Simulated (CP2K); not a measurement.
Runs of CP2K 2026.2 on GaAs. It takes space group P6_3mc (No. 186, hexagonal). Conventional cell: a = 3.994 Å, b = 3.994 Å, c = 6.586 Å, α = 90.00°, β = 90.00°, γ = 120.00°. As (site symmetry 3m) has 4 Ga at 2.45 to 2.46 Å as nearest neighbours. Ga (site symmetry 3m) is surrounded by 4 As at 2.45 to 2.46 Å. Measurements of this composition are mostly on another form, of space group No. 216.

| level | cutoff of the non-local correlation (Ry) | gap on the mesh (eV) | pressure (GPa) | largest force (eV/Å) |
| --- | --- | --- | --- | --- |
| PBEsol | - | 0.32 | (b) | 0.02 |
| r2SCAN | - | 0.58 | 0.2 | 0.01 |
| optB88-vdW | 300 | (a) | 3.7 | - |
| AM05 | - | 0.35 | 1.3 | 0.01 |
| vdW-DF2 | 300 | 0.35 | (c) | - |

Alike in all rows: task single point; potentials or basis POTENTIAL_UZH As GTH-PBE-q5, Ga GTH-PBE-q13; TZVP-MOLOPT-PBE-GTH basis; no spin polarisation; cell as given; k mesh 8 × 8 × 4; smearing fermi-dirac 0.05 eV.

Task: Estimate the missing entries.

Result: (a) 0.31; (b) 1.2; (c) 8.2.

Caveats: the potentials were made for another functional, which shifts forces and pressure; the basis of atomic orbitals isn't converged, which shifts pressures, moduli and gaps; the forces don't sum to zero, a sign of grid noise (some runs).

A k mesh can miss the band edges, and the runs leave out spin-orbit coupling on As, Ga.

Runs at the PBE level aren't shown here.

Wall times with 4 atoms in the input: PBEsol single point, 47 s; AM05 single point, 52 s; optB88-vdW single point, 59 s; vdW-DF2 single point, 60 s; r2SCAN single point, 2.2 min. They ran on one thread of Arm Neoverse V2. Launch command: `OMP_NUM_THREADS=1 cp2k.psmp -i gaas_scf.inp -o gaas_scf.out`. The times give a sense of scale, and aren't a controlled comparison. The hosts were shared with other jobs, which can slow a run.
